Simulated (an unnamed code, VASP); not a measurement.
## Al36N35O (O_N): VASP beside the unnamed code

One calculation is typed for both programs; each brings its own data sets. How far apart do they land? Of the first pair: The structure shown is the start of the unnamed-code relaxation below; VASP solves that cell, so the two are compared at the walk's first step.

Main program and level: unnamed code; plane waves, with VASP 6.6.1 beside it; r2SCAN.

## 1. Set-up

The cell holds 72 atoms: 36 Al, 35 N and 1 O. Cell: a = 9.320 Å, b = 9.320 Å, c = 9.956 Å, α = 90.0°, β = 90.0°, γ = 120.0°. It derives from AlN (AlN (P6_3mc)). Nearest the centre at fractional (0.556, 0.444, 0.440): O72 at 0.05 Å, Al18 at 1.89 Å, Al30 at 1.91 Å, Al14 at 1.92 Å, Al17 at 1.94 Å, N65 at 3.02 Å, N55 at 3.02 Å, N50 at 3.04 Å. The cell carries charge +1.

Structure file:

```xyz
72
Lattice="9.3196 0.0000 0.0000 -4.6598 8.0710 0.0000 0.0000 0.0000 9.9565" Properties=species:S:1:pos:R:3 pbc="T T T"
Al    1.5387    0.8993    2.5329
Al   -0.0130    1.8028    4.9269
Al    1.5817    0.9149    7.4265
Al    0.0459    1.7821    9.9363
Al   -0.0359    3.6026    2.5163
Al   -1.5352    4.4401    4.9583
Al    0.0488    3.5979    7.4650
Al   -1.5308    4.5003    0.0376
Al   -1.5469    6.2292    2.4737
Al   -3.1337    7.1378    4.9534
Al   -1.5442    6.2908    7.4161
Al   -3.1286    7.1305    0.0061
Al    4.6282    0.8745    2.4534
Al    3.1071    1.7493    4.9510
Al    4.6205    0.8823    7.4360
Al    3.1473    1.7647    9.9547
Al    3.1162    3.6138    2.4440
Al    1.5646    4.5283    4.9544
Al    3.0905    3.6077    7.5061
Al    1.5398    4.4936    9.9053
Al    1.5062    6.2721    2.4693
Al   -0.0291    7.1987    5.0068
Al    1.6026    6.2844    7.4588
Al   -0.0429    7.1521    9.9396
Al    7.7335    0.8818    2.4505
Al    6.2349    1.8366    4.9611
Al    7.7723    0.9446    7.4503
Al    6.2415    1.8318    9.9375
Al    6.1987    3.5429    2.5036
Al    4.7052    4.4663    4.9630
Al    6.2189    3.5668    7.4181
Al    4.6258    4.4788    9.9162
Al    4.6166    6.2699    2.4612
Al    3.1203    7.1929    5.0186
Al    4.6904    6.2801    7.5028
Al    3.1480    7.2020    9.9557
N     1.5325    0.8554    4.4037
N     0.0064    1.7919    1.8461
N     1.5572    0.9404    9.3389
N    -0.0466    1.7921    6.8920
N    -0.0076    3.6330    4.4033
N    -1.5319    4.5212    1.9212
N    -0.0151    3.5986    9.4093
N    -1.5264    4.5090    6.9078
N    -1.5157    6.3010    4.3618
N    -3.0756    7.2107    1.8812
N    -1.5695    6.2302    9.3608
N    -3.1480    7.1521    6.8569
N     4.6253    0.8647    4.4016
N     3.1206    1.7832    1.9425
N     4.6378    0.8643    9.3321
N     3.1103    1.7649    6.9147
N     1.5044    4.4895    1.9046
N     3.0567    3.5914    9.3615
N     1.5897    4.4836    6.8397
N     1.5413    6.2413    4.3524
N    -0.0488    7.1813    1.8874
N     1.5159    6.3098    9.3705
N    -0.0412    7.1991    6.8874
N     7.7570    0.9371    4.4129
N     6.1984    1.7908    1.9434
N     7.7464    0.8864    9.4077
N     6.2580    1.7932    6.8520
N     6.2502    3.5903    4.3515
N     4.6308    4.4733    1.9350
N     6.2351    3.5887    9.3182
N     4.6968    4.5151    6.8615
N     4.6812    6.2461    4.4174
N     3.1411    7.1986    1.9222
N     4.6467    6.2303    9.3734
N     3.0826    7.1305    6.8695
O     3.1004    3.5696    4.3384
```

## 2. The unnamed code: relaxation, r2SCAN

The unnamed code runs on its PAW soft_1 files.

The two programs are compared at the cell with which this relaxation starts, whose forces are those of its first step.

input.yaml

```yaml
crystal:
  lattice:
    - [9.31956554, 9.0e-08, 0.0]
    - [-4.65978284, 8.07098046, 0.0]
    - [0.0, 0.0, 9.95647772]
  atoms:
    - { symbol: Al, position: [0.22222222, 0.11111111, 0.24960167] }
    - { symbol: Al, position: [0.11111111, 0.22222222, 0.49960167] }
    - { symbol: "N", position: [0.22222222, 0.11111111, 0.44039833] }
    - { symbol: "N", position: [0.11111111, 0.22222222, 0.19039833] }
    - { symbol: Al, position: [0.22222222, 0.11111111, 0.74960167] }
    - { symbol: Al, position: [0.11111111, 0.22222222, 0.99960167] }
    - { symbol: "N", position: [0.22222222, 0.11111111, 0.94039833] }
    - { symbol: "N", position: [0.11111111, 0.22222222, 0.69039833] }
    - { symbol: Al, position: [0.22222222, 0.44444444, 0.24960167] }
    - { symbol: Al, position: [0.11111111, 0.55555556, 0.49960167] }
    - { symbol: "N", position: [0.22222222, 0.44444444, 0.44039833] }
    - { symbol: "N", position: [0.11111111, 0.55555556, 0.19039833] }
    - { symbol: Al, position: [0.22222222, 0.44444444, 0.74960167] }
    - { symbol: Al, position: [0.11111111, 0.55555556, 0.99960167] }
    - { symbol: "N", position: [0.22222222, 0.44444444, 0.94039833] }
    - { symbol: "N", position: [0.11111111, 0.55555556, 0.69039833] }
    - { symbol: Al, position: [0.22222222, 0.77777778, 0.24960167] }
    - { symbol: Al, position: [0.11111111, 0.88888889, 0.49960167] }
    - { symbol: "N", position: [0.22222222, 0.77777778, 0.44039833] }
    - { symbol: "N", position: [0.11111111, 0.88888889, 0.19039833] }
    - { symbol: Al, position: [0.22222222, 0.77777778, 0.74960167] }
    - { symbol: Al, position: [0.11111111, 0.88888889, 0.99960167] }
    - { symbol: "N", position: [0.22222222, 0.77777778, 0.94039833] }
    - { symbol: "N", position: [0.11111111, 0.88888889, 0.69039833] }
    - { symbol: Al, position: [0.55555556, 0.11111111, 0.24960167] }
    - { symbol: Al, position: [0.44444444, 0.22222222, 0.49960167] }
    - { symbol: "N", position: [0.55555556, 0.11111111, 0.44039833] }
    - { symbol: "N", position: [0.44444444, 0.22222222, 0.19039833] }
    - { symbol: Al, position: [0.55555556, 0.11111111, 0.74960167] }
    - { symbol: Al, position: [0.44444444, 0.22222222, 0.99960167] }
    - { symbol: "N", position: [0.55555556, 0.11111111, 0.94039833] }
    - { symbol: "N", position: [0.44444444, 0.22222222, 0.69039833] }
    - { symbol: Al, position: [0.55555556, 0.44444444, 0.24960167] }
    - { symbol: Al, position: [0.44444444, 0.55555556, 0.49960167] }
    - { symbol: O, position: [0.55555556, 0.44444444, 0.44039833] }
    - { symbol: "N", position: [0.44444444, 0.55555556, 0.19039833] }
    - { symbol: Al, position: [0.55555556, 0.44444444, 0.74960167] }
    - { symbol: Al, position: [0.44444444, 0.55555556, 0.99960167] }
    - { symbol: "N", position: [0.55555556, 0.44444444, 0.94039833] }
    - { symbol: "N", position: [0.44444444, 0.55555556, 0.69039833] }
    - { symbol: Al, position: [0.55555556, 0.77777778, 0.24960167] }
    - { symbol: Al, position: [0.44444444, 0.88888889, 0.49960167] }
    - { symbol: "N", position: [0.55555556, 0.77777778, 0.44039833] }
    - { symbol: "N", position: [0.44444444, 0.88888889, 0.19039833] }
    - { symbol: Al, position: [0.55555556, 0.77777778, 0.74960167] }
    - { symbol: Al, position: [0.44444444, 0.88888889, 0.99960167] }
    - { symbol: "N", position: [0.55555556, 0.77777778, 0.94039833] }
    - { symbol: "N", position: [0.44444444, 0.88888889, 0.69039833] }
    - { symbol: Al, position: [0.88888889, 0.11111111, 0.24960167] }
    - { symbol: Al, position: [0.77777778, 0.22222222, 0.49960167] }
    - { symbol: "N", position: [0.88888889, 0.11111111, 0.44039833] }
    - { symbol: "N", position: [0.77777778, 0.22222222, 0.19039833] }
    - { symbol: Al, position: [0.88888889, 0.11111111, 0.74960167] }
    - { symbol: Al, position: [0.77777778, 0.22222222, 0.99960167] }
    - { symbol: "N", position: [0.88888889, 0.11111111, 0.94039833] }
    - { symbol: "N", position: [0.77777778, 0.22222222, 0.69039833] }
    - { symbol: Al, position: [0.88888889, 0.44444444, 0.24960167] }
    - { symbol: Al, position: [0.77777778, 0.55555556, 0.49960167] }
    - { symbol: "N", position: [0.88888889, 0.44444444, 0.44039833] }
    - { symbol: "N", position: [0.77777778, 0.55555556, 0.19039833] }
    - { symbol: Al, position: [0.88888889, 0.44444444, 0.74960167] }
    - { symbol: Al, position: [0.77777778, 0.55555556, 0.99960167] }
    - { symbol: "N", position: [0.88888889, 0.44444444, 0.94039833] }
    - { symbol: "N", position: [0.77777778, 0.55555556, 0.69039833] }
    - { symbol: Al, position: [0.88888889, 0.77777778, 0.24960167] }
    - { symbol: Al, position: [0.77777778, 0.88888889, 0.49960167] }
    - { symbol: "N", position: [0.88888889, 0.77777778, 0.44039833] }
    - { symbol: "N", position: [0.77777778, 0.88888889, 0.19039833] }
    - { symbol: Al, position: [0.88888889, 0.77777778, 0.74960167] }
    - { symbol: Al, position: [0.77777778, 0.88888889, 0.99960167] }
    - { symbol: "N", position: [0.88888889, 0.77777778, 0.94039833] }
    - { symbol: "N", position: [0.77777778, 0.88888889, 0.69039833] }
  host:
    repeats: [3, 3, 2]
    atoms:
      - { symbol: Al, position: [0.66666667, 0.33333333, 0.49920333] }
      - { symbol: Al, position: [0.33333333, 0.66666667, 0.99920333] }
      - { symbol: "N", position: [0.66666667, 0.33333333, 0.88079667] }
      - { symbol: "N", position: [0.33333333, 0.66666667, 0.38079667] }
total_charge: 1
basis:
  ecutwfc: 500
  xc_grid: 2
hamiltonian:
  xc: r2scan
  pseudopotentials: { kind: paw, paw: { folder: soft_1 } }
kpoints:
  mp_grid: { grid: [1, 1, 1], shift: [0.25, 0.25, 0.25] }
scf:
  occupations: { method: fixed }
  max_iter: 100
output:
  forces: true
  charged_corrections:
    epsilon: [4.49, 4.49, 4.72]
    static_epsilon: [8.15, 8.15, 9.65]
    defect_position: [0.555556, 0.444444, 0.440398]
relax:
  f_tol: 0.02
  max_steps: 80
  random_displacement: { amplitude: 0.05, seed: 2519 }
checkpoint:
  write: "../qp1.relax.run"
  compress: false
  write_wavefunctions: true
  write_every: 100000
```

On the command line:

```bash
$ dft run input.yaml --threads 4 --pin off --max-ram 7536MiB --backend cpu --events-out ev --progress --plain --runs-dir out
```

Numbers of over 12 decimals in the logs are rounded to 6 here.

The log of the run:

```text
Engine: dft, x86_64-unknown-linux-gnu
Pseudopotentials: kind: paw
Pseudopotential: Al, paw, valence charge 3, recommended cutoff 500 eV (meta_gga), soft_1/Al.paw
Pseudopotential: N, paw, valence charge 5, recommended cutoff 500 eV (meta_gga), soft_1/N.paw
Pseudopotential: O, paw, valence charge 6, recommended cutoff 500 eV (meta_gga), soft_1/O.paw
Functional definition: r2SCAN
  parameter k0 = 0.174
  parameter k1 = 0.065
  parameter a1 = 4.9479
  exchange = r2scan_x(k0 = k0, k1 = k1, a1 = a1)
  correlation = r2scan_c
Crystal: 72 atoms, lattice volume = 748.907 Å³
Basis set: ecut = 500 eV, 18913 PW (Γ), exchange–correlation on 144×144×150 points (8 copies of the dense FFT grid, shifted against one another)
Bands: 216, of which v1, the nominal top of the filled ones, is band 144 counted from 1 (143 counted from 0)
Symmetry: 1 space group operations
k-points: 1
Non-local potential: Al, projectors of the file, l = 0: 2, l = 1: 2, l = 2: 1
Non-local potential: N, projectors of the file, l = 0: 2, l = 1: 2, l = 2: 1
Non-local potential: O, projectors of the file, l = 0: 2, l = 1: 2, l = 2: 1
PAW form: soft (Blöchl's): semilocal exchange-correlation on the pseudo side does not see the compensation charge
PAW frozen core: Al, regenerated for the run's functional (the file was generated under x = pbe(κ = 0.804, μ = 0.219515), c = pbe(β = 0.066725))
PAW frozen core: N, regenerated for the run's functional (the file was generated under x = pbe(κ = 0.804, μ = 0.219515), c = pbe(β = 0.066725))
PAW frozen core: O, regenerated for the run's functional (the file was generated under x = pbe(κ = 0.804, μ = 0.219515), c = pbe(β = 0.066725))
PAW one-centre angular grid: Al, 302 points (default); XC on 160 Gauss nodes
PAW one-centre angular grid: N, 302 points (default); XC on 160 Gauss nodes
PAW one-centre angular grid: O, 302 points (default); XC on 160 Gauss nodes
Initial density: superposition of atomic densities (chi_scale 0.1, normalization cell, long waves kept (reshape's long-wave potential 0.19 eV rms))
Initial wavefunctions: pseudopotential atomic-orbital guess
Functional: x = r2scan, c = r2scan; τ floored in thin density (d = 2e-4 eV/Å³)
SCF iter   1: F=—  HF=-33659.539121 eV  |F-HF|=—  |Δ(HF+E_count)|=         —  Δρ=1.40e-1  dr2=1.85e2  dr2_τ=2.01e1  ethr=3.10e-3  ⟨swp⟩=6.0  Hψ=743  notcnv=0  defer=66
preconditioner: auto → Resta (q_TF=auto, 2.327 Å⁻¹)  ε∞=3.2  [insulator: Δε(μ)=6.629 eV  Ē_g=15.366 eV  n_scr=156 (ndim 8)  ℏωp=23.0 eV  f_vac=0.000  ε∞_Penn≈3.2]
SCF iter   2: F=—  HF=-33613.047417 eV  |F-HF|=—  |Δ(HF+E_count)|=    4.65e1  Δρ=4.78e-2  dr2=1.24e1  dr2_τ=4.17e0  ethr=3.10e-3  ⟨swp⟩=4.0  Hψ=496  notcnv=0  defer=66
SCF iter   3: F=—  HF=-33616.705944 eV  |F-HF|=—  |Δ(HF+E_count)|=    3.66e0  Δρ=2.46e-2  dr2=3.14e0  dr2_τ=1.64e-1  ethr=3.10e-3  ⟨swp⟩=2.0  Hψ=376  notcnv=0  defer=67
SCF iter   4: F=—  HF=-33616.961964 eV  |F-HF|=—  |Δ(HF+E_count)|=   2.56e-1  Δρ=4.91e-3  dr2=1.29e-1  dr2_τ=1.87e-2  ethr=1.09e-3  ⟨swp⟩=3.0  Hψ=274  notcnv=0  defer=68
SCF iter   5: F=—  HF=-33616.938908 eV  |F-HF|=—  |Δ(HF+E_count)|=   2.31e-2  Δρ=1.34e-3  dr2=9.11e-3  dr2_τ=1.38e-3  ethr=4.47e-5  ⟨swp⟩=3.0  Hψ=377  notcnv=0  defer=69
SCF iter   6: F=—  HF=-33616.938786 eV  |F-HF|=—  |Δ(HF+E_count)|=   1.23e-4  Δρ=2.81e-4  dr2=6.05e-4  dr2_τ=3.37e-5  ethr=3.16e-6  ⟨swp⟩=2.0  Hψ=362  notcnv=0  defer=70
SCF iter   7: F=—  HF=-33616.938937 eV  |F-HF|=—  |Δ(HF+E_count)|=   1.51e-4  Δρ=6.11e-5  dr2=2.51e-5  dr2_τ=3.18e-6  ethr=2.10e-7  ⟨swp⟩=2.0  Hψ=296  notcnv=0  defer=70
SCF iter   8: F=-33616.938933 eV  HF=-33616.938935 eV  |F-HF|=2.25e-6  |Δ(HF+E_count)|=   1.27e-6  Δρ=2.38e-5  dr2=3.83e-6  dr2_τ=6.64e-7  ethr=3.47e-9  ⟨swp⟩=3.0  Hψ=508  notcnv=0
SCF 1 converged in 8 iterations: F = -33616.938933 eV  dr2 = 3.83e-6
  greatest PAW one-centre occupation: 0.865 electrons in one spin orbital (limit 2), on the O atom at site 34 (counted from 0), in its partial waves of l = 0
relax step   1: F+E_penalty+E_count = -33616.93893322 eV  Δ(F+E_penalty+E_count) = +0.000e0 eV  max|allowed force component| = 1.934e0 eV/Å  Δτ_max = 0.0000 Å  (8 SCF iters, dr2 threshold 1.00e-5 eV, accepted)
Initial density: handed on by an earlier stage of this run
Initial wavefunctions: those handed on with the density
iter 1 solved again at ethr=1.26e-4 eV; its pass at ethr=3.10e-3 eV (dr2=3.64e-1 eV) is discarded
SCF iter   1: F=—  HF=-33618.595271 eV  |F-HF|=—  |Δ(HF+E_count)|=         —  Δρ=5.56e-3  dr2=3.67e-1  dr2_τ=1.01e0  ethr=1.26e-4  ⟨swp⟩=1.0  Hψ=698  notcnv=0  defer=69
preconditioner: auto → Resta (q_TF=auto, 2.327 Å⁻¹)  ε∞=3.6  [insulator: Δε(μ)=5.610 eV  Ē_g=14.306 eV  n_scr=156 (ndim 8)  ℏωp=23.0 eV  f_vac=0.000  ε∞_Penn≈3.6]
[...]
atom  72  N      0.00875075     0.00369811    -0.00046354
  max |Σ_I F_I| component: 3.47e-2 eV/Å
--- Charged-cell corrections in eV (Makov–Payne, q = +1.000 e, ε = [8.150, 8.150, 9.650]) ---
  F (periodic)     = -33619.156358  (uncorrected; the corrections below are reported, never added to it)
  E_corr1          = +0.262777  (monopole, q²α_M/2ε̄L, of the cell on which ε is isotropic)
  F Makov-Payne    = -33618.893580  (F + E_corr1; no measured alignment; for a localised charge, not one spread in a band: unchecked)
  no potential alignment in this run, which stands beside a crystal: run the host's input off dft write-host-input, and read the two finished runs by dft place-levels (neither reads a slab, a wire or a sheet, whose cell leaves a vacuum)
--- Band table (eV) ---
  k-point 0: bands = [... 140 lower, 6.4806, 6.5318, 6.5828, 6.6822, 12.5279, 12.8684, 12.9108, 13.0757, ... 68 higher]
--- Relaxed structure (5 steps of the walk, 5 accepted, 0 SCFs on fresh bases) ---
  F+E_penalty+E_count = -33619.15635758 eV   max|allowed force component| = 1.168e-2 eV/Å
  atoms:
    - { symbol: Al, position: [0.220830, 0.110586, 0.248689] }
    - { symbol: Al, position: [0.109807, 0.221641, 0.500171] }
    - { symbol: N, position: [0.222706, 0.112638, 0.439768] }
    - { symbol: N, position: [0.111031, 0.221982, 0.189958] }
    - { symbol: Al, position: [0.221332, 0.110925, 0.749887] }
    - { symbol: Al, position: [0.110631, 0.222052, 0.999213] }
    - { symbol: N, position: [0.222171, 0.111320, 0.940266] }
    - { symbol: N, position: [0.110906, 0.221931, 0.690173] }
    - { symbol: Al, position: [0.220868, 0.443646, 0.248692] }
    - { symbol: Al, position: [0.110942, 0.555616, 0.499472] }
    - { symbol: N, position: [0.222781, 0.443916, 0.439758] }
    - { symbol: N, position: [0.111021, 0.555308, 0.190236] }
    - { symbol: Al, position: [0.221352, 0.443819, 0.749887] }
    - { symbol: Al, position: [0.110977, 0.555763, 0.999246] }
    - { symbol: N, position: [0.222178, 0.444802, 0.940252] }
    - { symbol: N, position: [0.110879, 0.555089, 0.689678] }
    - { symbol: Al, position: [0.221994, 0.777690, 0.249101] }
    - { symbol: Al, position: [0.110927, 0.888724, 0.499482] }
    - { symbol: N, position: [0.221831, 0.777869, 0.439969] }
    - { symbol: N, position: [0.111030, 0.888665, 0.190244] }
    - { symbol: Al, position: [0.221958, 0.777655, 0.749554] }
    - { symbol: Al, position: [0.110960, 0.888673, 0.999247] }
    - { symbol: N, position: [0.221786, 0.777853, 0.940015] }
    - { symbol: N, position: [0.110861, 0.888707, 0.689683] }
    - { symbol: Al, position: [0.555981, 0.110585, 0.248685] }
    - { symbol: Al, position: [0.440396, 0.214685, 0.501087] }
    - { symbol: N, position: [0.555722, 0.112681, 0.439734] }
    - { symbol: N, position: [0.444564, 0.222440, 0.192050] }
    - { symbol: Al, position: [0.555763, 0.110951, 0.749871] }
    - { symbol: Al, position: [0.443691, 0.221224, 0.999693] }
    - { symbol: N, position: [0.554801, 0.111326, 0.940245] }
    - { symbol: N, position: [0.445164, 0.223761, 0.688724] }
    - { symbol: Al, position: [0.555336, 0.444329, 0.241160] }
    - { symbol: Al, position: [0.440544, 0.559145, 0.501119] }
    - { symbol: O, position: [0.555185, 0.444504, 0.439002] }
    - { symbol: N, position: [0.444577, 0.555069, 0.192016] }
    - { symbol: Al, position: [0.555258, 0.444323, 0.752182] }
    - { symbol: Al, position: [0.443707, 0.555907, 0.999670] }
    - { symbol: N, position: [0.555098, 0.444500, 0.942042] }
    - { symbol: N, position: [0.445202, 0.554383, 0.688755] }
    - { symbol: Al, position: [0.555999, 0.778771, 0.248681] }
    - { symbol: Al, position: [0.444062, 0.888715, 0.499491] }
    - { symbol: N, position: [0.555751, 0.776918, 0.439749] }
    - { symbol: N, position: [0.444409, 0.888664, 0.190225] }
    - { symbol: Al, position: [0.555825, 0.778251, 0.749893] }
    - { symbol: Al, position: [0.443908, 0.888677, 0.999228] }
    - { symbol: N, position: [0.554850, 0.777440, 0.940263] }
    - { symbol: N, position: [0.444488, 0.888704, 0.689701] }
[...]
- { symbol: N, position: [0.888464, 0.111196, 0.439792] }
[...]
- { symbol: Al, position: [0.889053, 0.443664, 0.248680] }
    - { symbol: Al, position: [0.784938, 0.559247, 0.501113] }
    - { symbol: N, position: [0.887003, 0.443942, 0.439741] }
    - { symbol: N, position: [0.777210, 0.555103, 0.192025] }
    - { symbol: Al, position: [0.888656, 0.443843, 0.749875] }
    - { symbol: Al, position: [0.778394, 0.555945, 0.999674] }
    - { symbol: N, position: [0.888317, 0.444825, 0.940241] }
    - { symbol: N, position: [0.775823, 0.554393, 0.688739] }
    - { symbol: Al, position: [0.889071, 0.778790, 0.248689] }
    - { symbol: Al, position: [0.778040, 0.889872, 0.500159] }
    - { symbol: N, position: [0.887020, 0.776948, 0.439760] }
    - { symbol: N, position: [0.777718, 0.888650, 0.189975] }
    - { symbol: Al, position: [0.888685, 0.778265, 0.749893] }
    - { symbol: Al, position: [0.777585, 0.888997, 0.999232] }
    - { symbol: N, position: [0.888329, 0.777459, 0.940269] }
    - { symbol: N, position: [0.777620, 0.888614, 0.690160] }
```

Elapsed: 91 s, on 4 threads of Intel Xeon Platinum 8259CL at 2.50GHz (Skylake/Cascade Lake), shared host; peak memory 1.7 GiB.

The column dr2 measures how far the density is from self-consistency, as an energy; F and HF (Harris–Foulkes) agree once it is small.

(Continued in part 2 of 2.)

[Lines on the potential files, build, host, timing and source positions are cut from VASP's logs without a mark.]

[Logs are printed without paths, hosts, clocks, repeated set-up lines and the standing remarks that a program may print on its own settings, such as how far it seeks lower states.]

[Hosts, paths, dates, database ids (printed as entryN), source tags and the programs' standing remarks are cut or masked in the printed files.]

[VASP runs that did not converge can be left out without a line of their own.]
